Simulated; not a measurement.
Input and command of a calculation (plane waves; scalar-relativistic PAW potentials unless the input names others):

```yaml
crystal:
  lattice:
    - [2.8066770362, 2.8066770362, 0.0]
    - [-2.8066770362, 2.8066770362, 0.0]
    - [0.0, 0.0, 5.6133540724]
  atoms:
    - { symbol: Al, position: [0.0, 0.0, 0.0] }
    - { symbol: Al, position: [0.5, 0.5, 0.5] }
    - { symbol: As, position: [0.5, 0.0, 0.25] }
    - { symbol: As, position: [0.0, 0.5, 0.75] }
basis:
  ecutwfc: "20 eV"
kpoints:
  mp_grid: { grid: [8, 8, 6] }
hamiltonian:
  xc: pbe
scf:
  occupations: { method: gaussian, width: 0.02 }
  max_iter: 60
output:
  forces: true
  eigenvalues: true
  stress: true
```

```bash
dft run input.yaml --threads 1 --pin off --max-ram 2560MiB --backend cpu --events-out ev --progress --plain --runs-dir out
```

Task: What will the program do with this input?

Result: The program refuses it, because of a cutoff far too low (basis.ecutwfc: 420 → "20 eV"). With the sound run's settings it is accepted.

Abridged log:
```
Error: inconsistent input (basis.ecutwfc, kpoints): the smallest per-k basis holds n_pw = 12 plane waves (k-point 3, counted from 0 among those solved) but the deck needs at least 19 band(s) per channel, and no run solves more bands than the smallest per-k basis has plane waves; raise basis.ecutwfc until the smallest per-k basis, which caps the automatic band count, holds at least 19 plane waves
```